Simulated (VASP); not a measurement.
# Na: kinetic-energy density

Na, Im-3m (no. 229), 1 atom in the cell. PBE; PAW potentials Na_pv (PBE set).

## Input

INCAR:
```
SYSTEM = Na
ALGO = Normal
EDIFF = 1E-7
ENCUT = 520
ISIF = 2
ISMEAR = 1
LASPH = .True.
LCHARG = .True.
LREAL = .False.
LTAU = .True.
LWAVE = .False.
NELM = 100
PREC = Accurate
SIGMA = 0.1
```

KPOINTS:
```
k-points
0
Gamma
  7 7 7
```

POSCAR:
```
Na
1.0
   -2.1410000000      2.1410000000      2.1410000000
    2.1410000000     -2.1410000000      2.1410000000
    2.1410000000      2.1410000000     -2.1410000000
Na
1
Direct
    0.0000000000      0.0000000000      0.0000000000
```

Commands:
```
cat potpaw_PBE.64/Na_pv/POTCAR > POTCAR
mpirun -np 1 vasp_std > vasp.out
```

## Result

- Kinetic energy of the pseudo orbitals (eV): 72.63

VASP 6.6.1 took 5.4 s on 1 core (AMD EPYC 7R43 (Zen 3)), a shared host.
